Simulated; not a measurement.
**Calculated ¹⁷O NMR of the central transition for HfMo2O8**

Cell: a computed structure from the Materials Project (it need not be an observed phase), taken as it stands.

Space group C2/c (No. 15); a = 11.4754, b = 8.0901, c = 7.5590 Å, β = 122.31°.

```csv
site,Wyckoff,site symmetry,x,y,z
Hf,4e,2,0.5000,0.4795,0.7500
Mo,8f,1,0.7154,0.7777,0.7582
O7,8f,1,0.6461,0.6986,0.2878
O8,8f,1,0.6548,0.6588,0.9377
O10,8f,1,0.6253,0.0414,0.1654
O11,8f,1,0.5921,0.3881,0.0777
```

One atom of each set is listed; the run and its k-mesh use a cell of 22 atoms with edges of 7.02, 7.02, 7.56 Å.

Level of theory: DFT, PBE, plane waves and PAW, scalar-relativistic, 420 eV cutoff, Γ-centred 4×4×3 k-points, Fermi–Dirac smearing 0.02 eV.

¹⁷O has I = 5/2 and Q = -25.58 mb (Pyykkö 2018); at 18.8 T its Larmor frequency is ν₀ = 108.6 MHz. Only the quadrupole interaction is simulated: positions count from each site's isotropic chemical shift, and J coupling is left out, as are shift anisotropy and dipolar coupling, which fast spinning averages.

(1) Simulate the second-order pattern (fast magic-angle spinning, Gaussian broadening 0.03 kHz) of site O11 (1 Mo at 1.90 Å, 2 Hf at 2.24–2.33 Å).

Results:

(1) The calculation gives C_Q = -2.86 MHz and η = 0.97, so ν_Q = 0.430 MHz and the centre of gravity lies at -5.48 ppm (-0.595 kHz).

(offset (kHz), height): (-1.383, 0), (-1.336, 0), (-1.289, 10), (-1.241, 15), (-1.194, 15), (-1.147, 16), (-1.100, 17), (-1.053, 18), (-1.005, 19), (-0.958, 20), (-0.911, 21), (-0.864, 23), (-0.817, 25), (-0.769, 30), (-0.722, 60), (-0.675, 84), (-0.628, 100), (-0.580, 68), (-0.533, 53), (-0.486, 45), (-0.439, 40), (-0.392, 36), (-0.344, 33), (-0.297, 31), (-0.250, 29), (-0.203, 27), (-0.156, 26), (-0.108, 25), (-0.061, 24), (-0.014, 17), (0.033, 1), (0.080, 0)

The largest force is 1.1 eV/Å, so the atoms aren't at the calculated equilibrium and relaxing them would move these values. Without spin–orbit coupling the gradients at and beside Hf can be off by some per cent, at some sites by more.

The run took 68 s of wall time (68 s of CPU time) and 0.9 GiB at its peak, on 1 thread of Arm Neoverse V2 (aarch64; 8 cores open to the job, memory cap 2.5 GiB, no GPU), a shared host with a load of 0.6 a core.
